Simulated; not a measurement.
A 6-atom cell of BPO₄ started from a crystallographic database at its r2SCAN geometry, run at 3 levels of theory. No spin polarisation and no zero-point or thermal motion.

The r2SCAN input:
```yaml
crystal:
  lattice:
    - [-2.1758641802, 2.1758641802, 3.3289322289]
    - [2.1758641802, -2.1758641802, 3.3289322289]
    - [2.1758641802, 2.1758641802, -3.3289322289]
  atoms:
    - { symbol: B, position: [0.75, 0.25, 0.5] }
    - { symbol: P, position: [0.0, 0.0, 0.0] }
    - { symbol: O, position: [0.3855198219, 0.2656332405, 0.3974181932] }
    - { symbol: O, position: [0.7343667595, 0.1317849527, 0.1198865814] }
    - { symbol: O, position: [0.8682150473, 0.9881016286, 0.6025818068] }
    - { symbol: O, position: [0.0118983714, 0.6144801781, 0.8801134186] }
kpoints:
  mp_grid: { grid: [8, 8, 8] }
  band_path:
    path:
      - [0.0, 0.0, 0.0]
      - [0.0, 0.0, 0.5]
      - [0.25, 0.25, 0.25]
      - [0.0, 0.5, 0.0]
      - [0.5, 0.5, -0.5]
      - [0.3568055121, 0.6431944879, -0.3568055121]
      - [-0.3568055121, 0.3568055121, 0.3568055121]
      - [-0.2136110242, 0.2136110242, 0.5]
      - [0.5, 0.5, -0.2136110242]
    npoints: 1
hamiltonian:
  xc: r2scan
scf:
  occupations: { method: fixed }
  n_extra_bands: 5
output:
  forces: true
  stress: true
  eigenvalues: true
```

Main results, then, where recorded, the levels near the gap in eV from the Fermi energy (columns number the bands from 0), one row a point of the path (Γ, X, P, N, M, S, S₀, R, G):
```
Crystal: 6 atoms, lattice volume = 63.042 Å³
Symmetry: 4 space group operations
Space group: I-4 (ITA 82)
```
```
Basis set: ecut = 500 eV, 1581 PW (Γ)
k-points: 78 of 512 (time reversal used)
SCF 1 converged in 7 iterations: F = -3194.533109 eV  dr2 = 3.83e-9
Free energy (F): -3194.533109 eV
Fermi energy:    2.401638 eV
--- Forces (eV/Å), atoms counted from 1 ---
  atom   1  B       0.00000      0.00000      0.00000
  atom   2  P       0.00000      0.00000      0.00000
  atom   3  O     -0.00163    -0.00399      0.00058
  atom   4  O     -0.00399      0.00163    -0.00058
  atom   5  O       0.00163      0.00399      0.00058
  atom   6  O       0.00399    -0.00163    -0.00058
--- Stress (GPa, compression-positive) ---
       -0.013520      -0.000005       0.000000
        0.000005      -0.013520       0.000000
        0.000000       0.000000       0.023224
  P = ⅓ Tr σ = -0.0013 GPa (-0.013 kbar)
```
```tsv
band_13	band_14	band_15	band_16	band_17	band_18
-1.084	-0.213	-0.213	8.261	9.455	11.869
-0.565	-0.139	-0.137	10.689	10.854	11.059
-0.568	-0.295	-0.262	10.663	10.708	11.030
-0.768	-0.383	-0.015	10.059	10.810	11.239
-1.979	0.000	0.000	10.613	10.613	10.912
-1.218	-0.248	-0.129	10.146	10.579	11.368
-1.218	-0.248	-0.129	10.146	10.579	11.368
-0.764	-0.308	-0.172	10.457	10.724	11.142
-0.764	-0.308	-0.172	10.457	10.724	11.142
```

With r2SCAN the valence top lies at M and the conduction bottom at Γ, 8.26 eV higher; the smallest vertical gap, at Γ, is 8.47 eV.

Question: In the first input these blocks are replaced (the band path and keys that only write files left aside):
```yaml
crystal:
  host: atoms
kpoints:
  mp_grid: { grid: [6, 6, 6] }
hamiltonian:
  xc:
    exchange: pbe
    correlation: pbe
    exx: { coeff: inverse_dielectric }
```
What comes out?

Answer:
```
ε∞ on k-mesh 4×4×4 of a primitive cell: xx 2.6145, yy 2.6145, zz 2.6397; 3/Tr ε∞, of that cell with its empty space = 0.38125428315255555
Basis set: ecut = 420 eV, 1259 PW (Γ)
k-points: 36 of 216 (time reversal used)
SCF 1 stopped early in 2 iterations: F = -3185.120576 eV  dr2 = 1.46e-4
SCF 2 stopped early in 6 iterations: F = -3186.487417 eV  dr2 = 1.30e-5
hybrid outer 1: dexx = +5.155e-2 eV, tail = 1.53e-4 eV
SCF 3 converged in 5 iterations: F = -3186.488199 eV  dr2 = 1.01e-9
hybrid outer 2: dexx = +6.695e-6 eV, tail = 1.09e-7 eV, Δε = 2.54e-3 eV, ΔF = 1.22e-2 eV/Å
SCF 4 converged in 2 iterations: F = -3186.488200 eV  dr2 = 1.30e-9
hybrid outer 3: dexx = +4.225e-9 eV, tail = 2.97e-9 eV, Δε = 7.40e-5 eV, ΔF = 3.70e-4 eV/Å
Free energy (F): -3186.488200 eV
Fermi energy:    0.134617 eV
--- Forces (eV/Å), atoms counted from 1 ---
  atom   1  B       0.00000      0.00000      0.00000
  atom   2  P       0.00000      0.00000      0.00000
  atom   3  O     -0.40212    -0.17686    -0.11217
  atom   4  O     -0.17686      0.40212      0.11217
  atom   5  O       0.40212      0.17686    -0.11217
  atom   6  O       0.17686    -0.40212      0.11217
--- Stress (GPa, compression-positive) ---
       -4.400947       0.000040       0.000000
       -0.000040      -4.400947       0.000000
        0.000000       0.000000      -3.834216
  P = ⅓ Tr σ = -4.2120 GPa (-42.120 kbar)
```
```tsv
band_13	band_14	band_15	band_16	band_17	band_18
-1.057	-0.251	-0.251	11.736	12.907	15.546
-0.622	-0.142	-0.141	14.382	14.410	14.673
-0.602	-0.336	-0.286	14.251	14.438	14.546
-0.818	-0.406	-0.007	13.630	14.465	14.857
-2.134	0.000	0.000	14.138	14.138	14.473
-1.311	-0.267	-0.139	13.634	14.170	15.023
-1.311	-0.267	-0.139	13.634	14.170	15.023
-0.807	-0.341	-0.188	14.026	14.291	14.790
-0.807	-0.341	-0.188	14.026	14.291	14.790
```
The DDH-PBE0 gap is indirect, 11.74 eV (M to Γ), below the direct gap of 11.99 eV at Γ. The mean pressure at these positions is -4.2 GPa, compression counted positive. The stress of a hybrid is loosely converged here.

PBE0. Against the first input these blocks differ (the band path and keys that only write files left aside):
```yaml
kpoints:
  mp_grid: { grid: [6, 6, 6] }
hamiltonian:
  xc: pbe0
```

```
Basis set: ecut = 420 eV, 1259 PW (Γ)
k-points: 36 of 216 (time reversal used)
SCF 1 stopped early in 2 iterations: F = -3185.119442 eV  dr2 = 1.34e-4
SCF 2 stopped early in 6 iterations: F = -3185.951562 eV  dr2 = 4.20e-6
hybrid outer 1: dexx = +1.538e-2 eV, tail = 3.09e-5 eV
SCF 3 converged in 4 iterations: F = -3185.951780 eV  dr2 = 8.42e-9
hybrid outer 2: dexx = +7.515e-7 eV, tail = 2.66e-8 eV, Δε = 1.05e-3 eV, ΔF = 5.20e-3 eV/Å
Free energy (F): -3185.951780 eV
Fermi energy:    1.092751 eV
--- Forces (eV/Å), atoms counted from 1 ---
  atom   1  B       0.00000      0.00000      0.00000
  atom   2  P       0.00000      0.00000      0.00000
  atom   3  O     -0.16684    -0.03173    -0.01546
  atom   4  O     -0.03173      0.16684      0.01546
  atom   5  O       0.16684      0.03173    -0.01546
  atom   6  O       0.03173    -0.16684      0.01546
--- Stress (GPa, compression-positive) ---
       -0.835090       0.000031       0.000000
       -0.000031      -0.835090       0.000000
        0.000000       0.000000      -0.570829
  P = ⅓ Tr σ = -0.7470 GPa (-7.470 kbar)
```
```tsv
band_13	band_14	band_15	band_16	band_17	band_18
-1.065	-0.240	-0.240	10.287	11.414	13.904
-0.597	-0.143	-0.139	12.764	12.865	13.085
-0.588	-0.317	-0.279	12.684	12.789	13.031
-0.799	-0.398	-0.010	12.072	12.877	13.283
-2.074	0.000	0.000	12.603	12.603	12.963
-1.277	-0.259	-0.136	12.117	12.608	13.457
-1.277	-0.259	-0.136	12.117	12.608	13.457
-0.791	-0.327	-0.181	12.471	12.728	13.203
-0.791	-0.327	-0.181	12.471	12.728	13.203
```

PBE0 gives an indirect gap of 10.29 eV, from M to Γ; the least direct gap is 10.53 eV at Γ. The mean pressure at these positions is -0.7 GPa, compression counted positive. (The program warns that its thresholds are loose for a hybrid's stress.)

The hybrids run on coarser meshes, which limits their stresses and small splittings of levels.

Totals of different functionals can't be compared.

Time and hardware: 7 timed runs behind this (inputs of 6 atoms) took 6 s to 2.1 min of wall time each (median 42 s), on 4 threads of Intel Xeon Platinum 8259CL (Skylake/Cascade Lake). For example: PBE band structure, 6 s; r2SCAN single point, 10 s; PBE relaxation, 30 s; r2SCAN relaxation, 42 s; PBE0 single point, 1.7 min. Launch command: `dft run input.yaml --threads 4 --pin off --max-ram 7372MiB --backend cpu --events-out ev --progress --plain --runs-dir out`. Each time covers all that its run computed. The machines were shared with other jobs. The program was a development build.
